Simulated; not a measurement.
Computed with DFT PBE, scalar-relativistic, plane waves, PAW. All cells share a 420 eV cutoff and Γ-centred k meshes spaced at most about 0.3 Å⁻¹ (about 0.25 or finer for metals, 2π included). No spin polarisation.

Each guess is relaxed in cell and atoms at zero pressure, on a coarse mesh first where it starts far from rest and then on a converged one. The steps can't lower the symmetry of the start, but it can rise. Energies are static (0 K, no zero-point motion).

Two unrelaxed guesses for SiC:

Guess 1.

```
Si C
1.0
     0.00000    3.91709    2.48855
     1.43673    0.00000    2.48855
     1.43673    3.91709    0.00000
Si C
1 1
Direct
  0.66667 0.66667 0.33333
  0.33333 0.33333 0.66667
```

Guess 2.

```
Si C
1.0
     6.51041    0.00000    0.00000
     0.00000    2.26076    2.42758
     0.00000   -2.26076    2.42758
Si C
4 4
Direct
  0.37876 0.25974 0.86846
  0.87876 0.36846 0.75974
  0.12124 0.75974 0.36846
  0.62124 0.86846 0.25974
  0.37876 0.74026 0.13154
  0.87876 0.63154 0.24026
  0.12124 0.24026 0.63154
  0.62124 0.13154 0.74026
```

**Question.** Which guess leads to the lower structure, and by how much?

**Answer.** Guess 1 ends lower, by 106 meV/atom. Guess 1: Fmm2 at 14.0 Å³/atom → Fmm2 at 16.3 Å³/atom; Guess 2: Aea2 at 8.9 Å³/atom → Aea2 at 10.6 Å³/atom. Counting C atoms around Si (those within 1.25 times the shortest such distance or 1.15 times the sum of covalent radii), the end of guess 1 has Si 3 and the end of guess 2 has Si 4. End of guess 1. Conventional cell: a = 3.102 Å, b = 7.827 Å, c = 5.357 Å. Si has 3 C at 1.79 Å; C is surrounded by 3 Si at 1.79 Å. End of guess 2. Conventional cell: a = 6.770 Å, b = 5.038 Å, c = 4.951 Å. Around Si lie 3 C at 1.84–1.90 Å and 1 C at 2.04 Å; C is surrounded by 3 Si at 1.84–1.90 Å and 1 Si at 2.04 Å.

Ends held by symmetry can be saddle points. Neither end is the lowest form computed: that has space group P6_3mc (No. 186), is reached from a Materials Project cell and lies 0.50 eV/atom below the better end. Even the lowest of the cells shown lies +0.29 eV/atom against the elements. Weakly bound directions are ill-defined at this level, which has no dispersion term (Fmm2), and this can change margins and order among such cells. Some types were kept out of the candidates beforehand, so the set may lack a known form.
